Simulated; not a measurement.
Zone-centre modes in Li5NCl2

The calculation used DFT PBE, scalar-relativistic, plane waves, PAW. Cutoff 420 eV, Γ-centred 12×12×12 k-points, Gaussian smearing of 0.05 eV. No spin polarisation.

The starting cell (relaxed at this level; it needn't be the usual structure):

```xyz
8
Lattice="1.8235 1.0528 9.5974 -1.8235 1.0528 9.5974 0.0000 -2.1056 9.5974" Properties=species:S:1:pos:R:3 pbc="T T T"
Li    0.0000    0.0000   14.3961
Li    0.0000    0.0000   26.8781
Li    0.0000    0.0000    1.9142
Li    0.0000    0.0000   19.4104
Li    0.0000    0.0000    9.3818
N     0.0000    0.0000    0.0000
Cl    0.0000    0.0000    6.2865
Cl    0.0000    0.0000   22.5058
```

Harmonic modes by finite displacements of 0.02 Å, without the LO–TO term.

**Question.** At this geometry, is the structure stable against these modes?

**Answer.** Yes: no mode is imaginary beyond 10 cm⁻¹, and only the three translations lie near zero.

**Question.** List the wavenumbers in cm⁻¹.

**Answer.** 0, 0, 0, 95, 95, 111, 111, 150, 175, 176, 176, 215, 251, 251, 282, 282, 310, 389, 389, 464, 548, 578, 578, 641.

Cost: 1 run of about 12 core-minutes, on Arm Neoverse V2 (shared hosts).